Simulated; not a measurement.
This script for a convergence test of the k-point mesh of La, space group P6_3/mmc with the DFT code, driven from Python holds a mistake.

`kconv_la.py`:
```python
# -*- coding: utf-8 -*-
import dft as az
import matplotlib.pyplot as plt


def main():
    lattice = az.Lattice.of(
        (3.77, 0.0, 0.0),
        (-1.885, 3.264916, 0.0),
        (0.0, 0.0, 12.159),
    )
    sites = [
        ('La', (0.0, 0.0, 0.0)),
        ('La', (0.0, 0.0, 0.5)),
        ('La', (1 / 3, 2 / 3, 0.75)),
        ('La', (2 / 3, 1 / 3, 0.25)),
    ]
    xtal = az.Crystal(lattice=lattice)
    for symbol, position in sites:
        xtal = xtal.atom(symbol, position)

    model = (
        xtal.calculation()
        .functional('pbe')
        .basis(31 * az.Ry)
        .occupations('cold', width=0.1)
        .forces()
    )

    rows = []
    for value in [(2, 2, 1), (3, 3, 1), (4, 4, 2), (6, 6, 2), (7, 7, 2), (9, 9, 3)]:
        summary = model.kpoints(*value).run(threads=1).report
        rows.append((value, summary['free_energy_ev'] / len(summary['lattice']['sites']), summary['n_iterations'], sum(summary['stress_gpa'][i][i] for i in range(3)) / 3, max(abs(f) for row in summary['forces_ev_ang'] for f in row), summary['n_kpoints']))

    print('        mesh   F/atom (eV)    iterations       P (GPa)  max component (eV/A)      k-points')
    for row in rows:
        print(f'{str(row[0]):>12s}  {row[1]:12.5f}  {row[2]:12d}  {row[3]:12.3f}  {row[4]:20.4f}  {row[5]:12d}')

    for row in rows[:-1]:
        shift = 1000 * (row[1] - rows[-1][1])
        print(f'{row[0]}: {shift:+.2f} meV/atom' + ('  (within 5 meV)' if abs(shift) < 5 else ''))
    plt.figure(figsize=(4.5, 3))
    plt.plot([str(row[0]) for row in rows], [1000 * (row[1] - rows[-1][1]) for row in rows], 'o-')
    plt.xlabel('mesh')
    plt.ylabel('F - F(last) (meV/atom)')
    plt.tight_layout()
    plt.savefig('kconv.png', dpi=100)


if __name__ == '__main__':
    main()
```

```console
$ python kconv_la.py
Traceback (most recent call last):
  File "kconv_la.py", line 51, in <module>
    main()
    ~~~~^^
  File "kconv_la.py", line 33, in main
    rows.append((value, summary['free_energy_ev'] / len(summary['lattice']['sites']), summary['n_iterations'], sum(summary['stress_gpa'][i][i] for i in range(3)) / 3, max(abs(f) for row in summary['forces_ev_ang'] for f in row), summary['n_kpoints']))
                                                                                                               ~~~^^^^^^^^^^^^^^^^^^^^^^^^^^^^^^^^^^^^^^^^^^^^^^^
  File "kconv_la.py", line 33, in <genexpr>
    rows.append((value, summary['free_energy_ev'] / len(summary['lattice']['sites']), summary['n_iterations'], sum(summary['stress_gpa'][i][i] for i in range(3)) / 3, max(abs(f) for row in summary['forces_ev_ang'] for f in row), summary['n_kpoints']))
                                                                                                                   ~~~~~~~^^^^^^^^^^^^^^
KeyError: 'stress_gpa'
$ echo $?
1
```

Find the fault and give the corrected script.

The fault: the script reads a product that it never asked for. The change:

```diff
--- before
+++ after
@@ -27,2 +27,3 @@
         .forces()
+        .stress()
     )
```

The mended script runs so:

```console
$ python kconv_la.py
        mesh   F/atom (eV)    iterations       P (GPa)  max component (eV/A)      k-points
   (2, 2, 1)   -6251.03628             7        -6.476                0.0000             2
   (3, 3, 1)   -6250.19457             7        -2.627                0.0000             3
   (4, 4, 2)   -6250.03273             6         0.023                0.0000             8
   (6, 6, 2)   -6250.10342             7        -0.077                0.0000            14
   (7, 7, 2)   -6250.10605             6        -0.308                0.0000            16
   (9, 9, 3)   -6250.09578             6        -0.210                0.0000            24
(2, 2, 1): -940.50 meV/atom
(3, 3, 1): -98.79 meV/atom
(4, 4, 2): +63.05 meV/atom
(6, 6, 2): -7.64 meV/atom
(7, 7, 2): -10.28 meV/atom
```

Caveats:
- Forces vanish by symmetry here and test nothing.
- Pressure is positive in compression.
- Shifts are counted from the finest mesh, which is itself no proven limit.
- Wall time of the script: 22 s on 1 thread of Arm Neoverse V1, on a shared host, peak memory 0.52 GiB.
